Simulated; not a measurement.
**Si: from supercell energies to defect levels (S on the Si site)**

All numbers below come from an electronic-structure code, DFT PBEsol, scalar-relativistic, plane waves, PAW. (420 eV cutoff, 3×3×3 k-mesh, Gaussian smearing of 0.02 eV, collinear spin in charge +1 alone)

Host crystal, relaxed:

```xyz
2
Lattice="0.0000 2.7169 2.7169 2.7169 0.0000 2.7169 2.7169 2.7169 0.0000" Properties=species:S:1:pos:R:3 pbc="T T T"
Si    4.0754    4.0754    4.0754
Si    2.7169    2.7169    2.7169
```

The S on the Si site was set at (0.750, 0.750, 0.750) of the host cell, in a supercell of 32 sites (642 Å³), relaxed at fixed cell in each charge q, from a start with the atoms near it displaced at random. The host's Kohn–Sham gap is 0.46 eV and its static dielectric constant 13.3 (mean). For each charge: the supercell's free energy over the neutral one with q electrons exchanged at the valence band top, F(q) − F(0) + qE_v; the image-charge term; and the term that aligns the potential far from the defect with the host's.

```csv
q,F(q) − F(0) + qE_v (eV),image charge (eV),alignment (eV)
+2,-0.977,0.726,-0.082
+1,-0.535,0.181,0.026
0,0.000,0.000,0.000
```

**Question.** Add the terms and find the levels between neighbouring charges, ε(q/q′) = [A(q′) − A(q)]/(q − q′), with and without the two corrections.

**Answer.** A(q): -0.333 eV for +2, -0.328 eV for +1, 0.000 eV for 0.
```csv
level,corrected (eV over E_v),uncorrected (eV)
(+2/+1),0.00,0.44
(+1/0),0.33,0.54
```

As a check, a point charge in a simple cubic cell of this volume has q²αe²/(2εL) = 0.178 q² eV (e² = 14.40 eV Å, α = 2.837, L = 8.63 Å); the shape of the real cell can change it somewhat. The term grows as q², so it pushes donor levels down and acceptor levels up. The program doubts the alignment for q = +2, +1, so levels beside it are uncertain by about that term.

**Question.** Which of these charges is lowest with the Fermi level at the valence band top, at mid-gap and at the conduction band bottom?

**Answer.** The line A(q) + qE_F that lies lowest gives the charge: +2 at E_F = 0.00 eV, +1 at E_F = 0.23 eV, 0 at E_F = 0.46 eV. In charge +1, 0 the cell has partly filled levels, from a carrier spread over the host's bands, a defect level that the small cell broadens into a band, or a degenerate defect level, so the levels beside it are doubtful. Without the alignment that the program doubts, the level (+2/+1) would lie at -0.10 eV, outside the gap, so these runs don't decide whether the defect changes charge there. Charges beyond those computed could lie lower near the band edges.

**Question.** The neutral defect forms at 1.03 eV with atoms taken from and returned to the elements. What are the formation energies at those three Fermi levels, and what share of sites would hold the defect at 1200 K with E_F at mid-gap, if the host still stood at that temperature?

**Answer.** E_f = E_f(0) + A(q) + qE_F = 0.70, 0.94, 1.03 eV. In the dilute limit the share is exp(−E_f/k_BT) = exp(−0.935/0.1034) = 1.2×10⁻⁴, leaving out degeneracy and vibrational entropy. Both elements stand at their elemental potentials, a limit that the host or competing compounds often put out of reach. The small cell and the narrow Kohn–Sham gap leave errors of tenths of an eV or more, which change the share by orders of magnitude.

Cost: 4 runs of about 48 core-minutes in all, on Arm Neoverse V1 (shared hosts).